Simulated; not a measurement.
**Why doesn't this MnO calculation finish?**

The cell (2 atoms) is MnO as an experimental structure (space group Fm-3m). Source: COD entry 1010989; it may be a high-temperature, high-pressure or metastable form.

All numbers below come from DFT, PBE, PAW, plane waves, scalar-relativistic.

```yaml
crystal:
  lattice:
    - [0.0, 2.24, 2.24]
    - [2.24, 0.0, 2.24]
    - [2.24, 2.24, 0.0]
  atoms:
    - { symbol: Mn, position: [0.0, 0.0, 0.0], spin: 4.5 }
    - { symbol: O, position: [0.5, 0.5, 0.5] }
magnetization:
  spin_polarized: true
hamiltonian:
  xc: pbe
  pseudopotentials: { kind: paw }
basis:
  ecutwfc: 420
kpoints:
  mp_grid: { grid: [7, 7, 7] }
scf:
  occupations: { method: fermi_dirac, width: 0.05 }
  lower_state_search: "off"
  algorithm: density_mixing
  max_iter: 60
  mixing: { algorithm: anderson, ndim: 1, beta: 1.0, preconditioner: kerker }
output:
  forces: true
  stress: true
```

The starting density is a sum of atomic densities.

A semilocal functional without U tends to delocalise d and f electrons, and can give a metal where the real compound is an insulator. With one magnetic atom in the cell its copies can only be parallel; orders in a larger cell may lie lower. Only one magnetic start was run, with no search, so the state need not be the lowest.

Launched as:
```sh
dft run input.yaml --threads 2 --pin off --max-ram 5120MiB --backend cpu --events-out ev --progress --plain --runs-dir out
```

It took 6.6 s on 2 threads of Arm Neoverse V1, with other jobs on the host, peak memory 0.21 GiB.

```csv
iteration,Harris–Foulkes energy + 4469 (eV),largest residual (eV),M (μB),absolute moment (μB)
1,0.4298,1.93e+01,3.72,3.72
2,-6.5133,4.19e+01,4.02,4.02
3,-31.0324,3.03e+02,0.89,0.89
4,-206.1044,5.42e+02,0.71,0.71
5,-187.3425,7.05e+02,0.59,0.59
6,-443.1443,8.59e+02,0.53,0.54
10,-522.5013,1.00e+03,0.41,0.88
12,-517.6203,9.83e+02,0.66,1.06
17,-333.8527,9.59e+02,0.44,0.44
22,-516.3941,9.86e+02,0.07,0.60
28,-529.7921,9.66e+02,0.14,0.23
33,-345.5429,9.70e+02,0.00,0.00
39,-346.0097,9.71e+02,0.00,0.00
44,-532.8851,9.71e+02,0.00,0.00
49,-346.0762,9.71e+02,0.00,0.00
55,-346.0576,9.71e+02,0.00,0.00
56,-532.8747,9.71e+02,0.00,0.00
57,-346.0597,9.71e+02,0.00,0.00
58,-532.8789,9.71e+02,0.00,0.00
59,-346.1342,9.71e+02,0.00,0.00
60,-532.4068,9.71e+02,0.00,0.00
```

The run ends with: did not converge after 60 iterations: dr2 = 9.71e2 (threshold 1.00e-7), under the density mixer `anderson` [...]

Problem. What is going wrong, and which changes make it converge?

Solution. The run falls into a cycle of 2 steps and the residual stays around 1e+03 eV: the energy estimate swings by 190 eV, as each step overshoots and the next one undoes it. The setting at fault is “linear mixing, β 1.0, Kerker”: with the default settings (MSR1 mixing, preconditioner none) the same cell converges in 9 iterations, spin-polarised, site moments Mn1 4.07, O2 0.22 μB, total 4.78 μB per cell, no gap on the k-mesh. Simple mixing is stable only while β stays under 2 divided by the largest eigenvalue of the (preconditioned) dielectric matrix; here it overshoots. Changes that cure it: mixing history raised to 8 (16 iterations); a switch to direct minimisation allowed after 20 iterations, with a limit of 60 (59 iterations); β lowered to 0.25 (48 iterations). No help: preconditioner removed (cycles, last residual 5e+03 eV).
